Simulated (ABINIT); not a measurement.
The system is SiGe.

```
CELL_PARAMETERS angstrom
3.90445 0.00000 0.00000
-1.95223 3.38135 0.00000
0.00000 0.00000 6.45078
ATOMIC_POSITIONS crystal
Ge 0.33333 0.66667 0.00039
Ge 0.66667 0.33333 0.50039
Si 0.33333 0.66667 0.37461
Si 0.66667 0.33333 0.87461
```

The cell comes from a database or a generator and needn't be the stable form of this composition.

- Program: ABINIT 10.8.3 (patched build)
- Task: single point
- Functional: PBEsol
- Potentials or basis: PseudoDojo NC SR PBEsol v0.4.1 standard
- Cutoff: 1061 eV
- k mesh: 8 × 8 × 4
- Occupations: fermi-dirac, width 0.05 eV
- Spin: no spin polarisation

On this cell: pressure -0.3 GPa; largest force 0.011 eV/Å; band gap on the k mesh 0.35 eV, indirect (least direct gap 0.39 eV).

The same run follows on a disturbed copy (atoms moved at random, drawn with an rms of 0.05 Å):

```
CELL_PARAMETERS angstrom
3.90445 0.00000 0.00000
-1.95223 3.38135 0.00000
0.00000 0.00000 6.45078
ATOMIC_POSITIONS crystal
Ge 0.31957 0.65814 0.99463
Ge 0.65696 0.32874 0.50129
Si 0.34568 0.67279 0.37556
Si 0.68622 0.33975 0.86965
```

**Question.** What does the disturbed cell give?

**Answer.** The energy moves by +32.1 meV/atom; pressure 0.1 GPa; largest force 1.589 eV/Å; band gap on the k mesh 0.15 eV, indirect (least direct gap 0.24 eV).

Forces on the atoms (eV/Å):
```
Ge   1.341  0.711  0.471
Ge   0.738  0.401 -0.250
Si  -0.741 -0.412 -0.383
Si  -1.338 -0.700  0.162
```

Stress tensor (GPa, compression positive):
```
 0.56  0.68  2.00
 0.68 -0.07  1.06
 2.00  1.06 -0.33
```

A k mesh can miss the band edges.

Time and hardware: of two timed runs behind this (PBEsol single point; inputs of 4 atoms), the shorter took 27 s of wall time and the longer 1.8 min, on 4 MPI ranks of AMD EPYC 9R45 (Zen 5). Launch command: `mpirun --bind-to none -np 4 abinit run.abi > log 2>&1`. The hosts were shared, so the times are rough.
